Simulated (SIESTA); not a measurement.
A run of SIESTA 5.4.2:

MgO2.fdf

```
SystemName                      MgO2
SystemLabel                     MgO2
NumberOfSpecies                 2
NumberOfAtoms                   12
%block ChemicalSpeciesLabel
  1  12 Mg
  2   8 O
%endblock ChemicalSpeciesLabel

LatticeConstant                 1.0 Ang
%block LatticeVectors
     4.8286124700     0.0000000000     0.0000000000
     0.0000000000     4.8286124700     0.0000000000
     0.0000000000     0.0000000000     4.8286124700
%endblock LatticeVectors
AtomicCoordinatesFormat         Fractional
%block AtomicCoordinatesAndAtomicSpecies
     0.0000000000     0.0000000000     0.0000000000  1  Mg
     0.5000000000     0.0000000000     0.5000000000  1  Mg
     0.5000000000     0.5000000000     0.0000000000  1  Mg
     0.0000000000     0.5000000000     0.5000000000  1  Mg
     0.5894244400     0.9105755600     0.0894244400  2  O
     0.9105755600     0.0894244400     0.5894244400  2  O
     0.0894244400     0.5894244400     0.9105755600  2  O
     0.4105755600     0.4105755600     0.4105755600  2  O
     0.5894244400     0.5894244400     0.5894244400  2  O
     0.9105755600     0.4105755600     0.0894244400  2  O
     0.0894244400     0.9105755600     0.4105755600  2  O
     0.4105755600     0.0894244400     0.9105755600  2  O
%endblock AtomicCoordinatesAndAtomicSpecies

%block kgrid.MonkhorstPack
    6   0   0  0.0
    0   6   0  0.0
    0   0   6  0.0
%endblock kgrid.MonkhorstPack
XC.Functional                   GGA
XC.Authors                      PBE
PAO.BasisSize                   DZP
PAO.EnergyShift                 0.003 Ry
Mesh.Cutoff                     800 Ry
OccupationFunction              FD
ElectronicTemperature           0.05 eV
MaxSCFIterations                120
SCF.MustConverge                false
SCF.Mixer.Method                Pulay
SCF.Mixer.Weight                0.25
SCF.Mixer.History               8
SCF.DM.Tolerance                5.0e-05
SCF.H.Tolerance                 1.0e-03 eV
WriteForces                     true
Charge.Mulliken                 end
Charge.Hirshfeld                end
Charge.Voronoi                  end
SaveRho                         true
SaveElectrostaticPotential      true
%block PAO.Basis
  Mg 4
  n=2 0 2
    2.604 0.000
  n=3 0 2
    8.245 0.000
  n=2 1 2
    2.943 0.000
  n=3 1 1
    8.245
%endblock PAO.Basis
```

Potentials or basis: PseudoDojo 0.4 standard (PBE files), DZP (energy shift 0.003 Ry; two zetas on semicore shells).

Launch:

```sh
$ siesta < MgO2.fdf > MgO2.out 2>&1
```

Hardware: 1 thread of Arm Neoverse V1, with other jobs on the host.

Question: Estimate the wall time of this run.

Answer: It took 2.9 min on 1 thread of Arm Neoverse V1, on a shared host, peak memory 0.63 GiB. Counts: scf iterations 10, k points 132, bands 156.
